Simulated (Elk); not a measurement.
Calculation log, TlCl (Pm-3m) (optical spectra)

Method: TB-mBJ, all-electron APW+lo in Elk 11.2.3 with local patches, scalar-relativistic.

The folder already holds the converged ground state and the states on this k mesh.

The species files are Elk's own with the sphere radii set to Cl 2.2, Tl 2.8 bohr, and with local orbitals added for empty shells (Cl d).

Command line:

```sh
OMP_NUM_THREADS=1 elk
```

Input file:

```
tasks
  121

xctype
  100 208 12

rgkmax
  7.5

gmaxvr
  14.0

lmaxapw
  9

lmaxo
  7

lmaxi
  2

nrmtscf
  1.5

lradstp
  4

nempty
  17

epspot
  0.6

epsengy
  1e-07

maxscl
  120

swidth
  0.007

mixtype
  1

beta0
  0.15

lorbcnd
  .true.

nxlo
  3

intraband
  .false.

sppath
  './'

avec
  7.24520996182 0.00000000000 0.00000000000
  0.00000000000 7.24520996182 0.00000000000
  0.00000000000 0.00000000000 7.24520996182

atoms
  2
  'Tl.in'
  1
  0.000000000000 0.000000000000 0.000000000000   0.000 0.000 0.000
  'Cl.in'
  1
  0.500000000000 0.500000000000 0.500000000000   0.000 0.000 0.000

ngridk
  12 12 12

wplot
  100 100 0
  0.007350 0.742336

optcomp
  1 1
  2 2
  3 3
```

The program printed:

```
| Elk code version 11.2.3 started |

| Current task : 121 |

Info(dielectric):
 dielectric tensor written to EPSILON_ij.OUT
 optical conductivity written to SIGMA_ij.OUT
 for components
  i = 1, j = 1
  i = 2, j = 2
  i = 3, j = 3

| Elk code stopped |
```

The tasks finished; they iterate nothing.

**Optical peaks**

Independent-particle optical response of a crystal from Kohn-Sham bands on the k mesh, Lorentzian lines, no local fields or excitons; Cartesian axes as in the input; highest local maxima between 0.6 eV and the top less 1.5 eV.

```
Window top                            : 20 eV
Line width                            : 0.1905 eV
Further gaussian width                : 0.3 eV
Highest eps2 peak energy x            : 6.1 eV
Highest eps2 peak height x            : 7.774
Refractive index at 1 eV, x-polarised : 2.148
Refractive index at 2 eV, x-polarised : 2.216
```

Dielectric function:

| Property | Result |
| --- | --- |
| Line width | 0.1905 eV |
| Further gaussian width | 0.3 eV |

```tsv
photon energy (eV)	dielectric real xx	dielectric imag xx
0.8	4.581	0.026
1.6	4.757	0.061
2.4	5.129	0.137
3.2	5.783	0.512
4	6.423	1.234
4.8	7.575	2.873
5.6	6.551	6.615
6.4	2.082	7.451
7.2	-0.11	5.118
8	0.202	3.58
8.8	-0.286	3.111
9.6	-0.14	1.809
10.4	0.806	1.552
11.2	0.763	2.196
12	0.207	1.703
12.8	0.66	1.23
13.6	0.918	1.497
14.4	0.895	1.844
15.2	0.219	1.908
16	0.056	1.383
16.8	0.134	1.159
17.6	0.163	1.161
18.4	-0.081	0.871
19.2	0.11	0.558
20	0.193	0.537
```

### Optical constants

Normal incidence from vacuum, light polarised along x.

| Quantity | Value |
| --- | --- |
| Line width | 0.1905 eV |
| Further gaussian width | 0.3 eV |

```tsv
photon energy (eV)	refractive index	extinction	reflectivity	loss function	absorption (×10⁵ cm⁻¹)
0.8	2.14	0.006	0.1319	0.0012	0.005
1.6	2.181	0.014	0.1379	0.0027	0.023
2.4	2.265	0.03	0.1502	0.0052	0.074
3.2	2.407	0.106	0.1714	0.0152	0.345
4	2.546	0.242	0.1938	0.0288	0.983
4.8	2.8	0.513	0.2382	0.0438	2.496
5.6	2.816	1.175	0.2934	0.0763	6.667
6.4	2.216	1.681	0.3269	0.1245	10.91
7.2	1.583	1.617	0.3182	0.1953	11.8
8	1.376	1.301	0.2498	0.2784	10.55
8.8	1.191	1.306	0.2677	0.3188	11.65
9.6	0.915	0.989	0.212	0.5494	9.62
10.4	1.13	0.687	0.0975	0.5073	7.237
11.2	1.243	0.884	0.1445	0.4062	10.03
12	0.98	0.869	0.1614	0.5787	10.56
12.8	1.014	0.606	0.0832	0.6312	7.868
13.6	1.156	0.647	0.0875	0.4855	8.923
14.4	1.213	0.76	0.1138	0.4389	11.09
15.2	1.034	0.923	0.1708	0.5173	14.21
16	0.848	0.815	0.1684	0.7221	13.21
16.8	0.806	0.719	0.1466	0.8512	12.24
17.6	0.817	0.71	0.1414	0.845	12.67
18.4	0.63	0.691	0.196	1.138	12.89
19.2	0.582	0.479	0.1477	1.725	9.322
20	0.618	0.434	0.1192	1.649	8.802
```

Caveats: no spin-orbit coupling on heavy atoms; an audit marked the listed cell as up to 0.3 per cent off later refinements; this read-out of Elk was held against a second program or published values on a few crystals only; TB-mBJ has no energy functional, levels alone carry meaning; spectra summed at the mesh points alone.

It took 12 s on 1 thread of Arm Neoverse V1, on a shared host, peak memory 0.05 GiB.
